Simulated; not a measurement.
Write the native input for the program that does the following.

| Quantity | Value |
| --- | --- |
| Task | relaxation of cell and atoms |
| Functional | PBE |
| Dispersion | D3(BJ)-ATM |
| Potentials or basis | built-in PAW |
| Cutoff | 420 eV (not typed: the program's choice for these potentials) |
| k mesh | 9 × 9 × 5 |
| Occupations | fermi-dirac, width 0.05 eV |
| Spin | collinear spin, ferromagnetic start |
| Starting moments | [1.0, 1.0, 0.0, 0.0] μB |

Crystal: NiS.

```
Ni S
1.0
     3.42500    0.00000    0.00000
    -1.71250    2.96614    0.00000
     0.00000    0.00000    5.34000
Ni S
2 2
Direct
  0.00000 0.00000 0.50000
  0.00000 0.00000 0.00000
  0.66667 0.33333 0.75000
  0.33333 0.66667 0.25000
```

These files were run (other wordings do the same):

input.yaml

```yaml
crystal:
  lattice:
    - [3.425, 0.0, 0.0]
    - [-1.7125, 2.966137008, 0.0]
    - [0.0, 0.0, 5.34]
  atoms:
    - { symbol: Ni, position: [0.0, 0.0, 0.5], spin: 1.0 }
    - { symbol: Ni, position: [0.0, 0.0, 0.0], spin: 1.0 }
    - { symbol: S, position: [0.6666666667, 0.3333333333, 0.75] }
    - { symbol: S, position: [0.3333333333, 0.6666666667, 0.25] }
hamiltonian:
  xc: pbe
  pseudopotentials: { kind: paw }
  dispersion: d3bjatm
magnetization:
  spin_polarized: true
kpoints:
  mp_grid: { grid: [9, 9, 5] }
scf:
  occupations: { method: fermi_dirac, width: 0.05 }
output:
  forces: true
  stress: true
  eigenvalues: true
  write_density: true
  write_potential: true
  elf: true
  volumetric_format: npy
relax:
  f_tol: 0.01
  max_steps: 40
  cell: { stress_tol: 0.05 }
```

Potentials or basis: built-in PAW.

Run with:

```sh
$ dft run input.yaml --threads 2 --pin off --max-ram 5632MiB --backend cpu --events-out ev --progress --plain --runs-dir out
```

It gave:

```json
{"Relaxed volume": "13.02 Å³/atom", "Relaxed cell": "a = 3.415 Å, b = 3.415 Å, c = 5.158 Å, α = 90.00°, β = 90.00°, γ = 120.00°", "Space group after relaxing (to 0.05 Å)": "P6_3/mmc (No. 194)", "Energy gained by relaxing": "12.1 meV/atom", "Ionic steps": "6", "Pressure after relaxing": "0.0 GPa", "Band gap on the k mesh": "none (metal or under the smearing width)", "Net moment": "0.00 μB per cell", "Absolute moment": "0.00 μB per cell"}
```

Caveat: the plane-wave basis is chosen anew once the cell has moved, so the energies of steps on either side of that aren't comparable; pairwise dispersion overbinds metals, which lowers pressure and volume; the starting moments weren't kept.

Wall time 27 s on 2 threads of Arm Neoverse V1, on a shared host, peak memory 0.4 GiB.
